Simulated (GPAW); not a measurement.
Wanted: an ASE script for a GPAW 26.7.0 run.

| Item | Value |
| --- | --- |
| Task | single point |
| Functional | TB-mBJ |
| Potentials or basis | GPAW PAW data sets for LDA (gpaw-data 1.2.1) |
| Cutoff | 800 eV |
| Basis | pw |
| k mesh | 8 × 8 × 4 |
| Occupations | fermi-dirac, width 0.05 eV |
| Spin | no spin polarisation |
| Maxiter | 150 |

Crystal: InGaN2.

```
In Ga N
1.0
     3.39929    0.00000    0.00000
    -1.69964    2.94387    0.00000
     0.00000    0.00000    5.55161
In Ga N
1 1 2
Cartesian
  0.0000 0.0000 5.5427
  1.6996 0.9813 2.7500
  0.0000 0.0000 3.3433
  1.6996 0.9813 0.8084
```

The cell comes from a database or a generator and needn't be the stable form of this composition.

One way to write it, as run:

run.py

```python
from ase import Atoms
from ase.dft.bandgap import bandgap
from ase.io import write
from gpaw import GPAW, PW

atoms = Atoms(['In', 'Ga', 'N', 'N'],
              cell=[[3.3992882054, 0.0, 0.0],
                    [-1.6996441027, 2.9438699407, 0.0],
                    [0.0, 0.0, 5.551613]],
              scaled_positions=[[0.0, 0.0, 0.998402],
                                [0.6666666667, 0.3333333333, 0.495356],
                                [0.0, 0.0, 0.602224],
                                [0.6666666667, 0.3333333333, 0.145617]],
              pbc=True)

calc = GPAW(mode=PW(800),
            xc='TB09',
            kpts={'size': (8, 8, 4), 'gamma': True},
            occupations={'name': 'fermi-dirac', 'width': 0.05},
            nbands=25,
            convergence={'density': 1e-05, 'energy': 1e-05},
            eigensolver='cg',
            maxiter=150,
            txt='gpaw.txt')
atoms.calc = calc
energy = atoms.get_potential_energy()
calc.write('gs.gpw')
write('result.traj', atoms)
print('Fermi level:', round(calc.get_fermi_level(), 4), 'eV')
print(f'Gap: {bandgap(calc)[0]:.4f} eV, direct: {bandgap(calc, direct=True)[0]:.4f} eV')
```

Potentials or basis: GPAW PAW data sets for LDA (gpaw-data 1.2.1), pw.

Run with:

```bash
$ OMP_NUM_THREADS=1 python run.py
```

It gave:

```yaml
Band_gap_on_the_k_mesh: 1.36 eV, direct
```

Caveat: a model potential gives levels but no total energy; spin-orbit coupling is left out, which moves the levels of the heavy elements.

It took 7.6 min on 1 thread of Arm Neoverse V1 (shared host), peak memory 0.38 GiB.
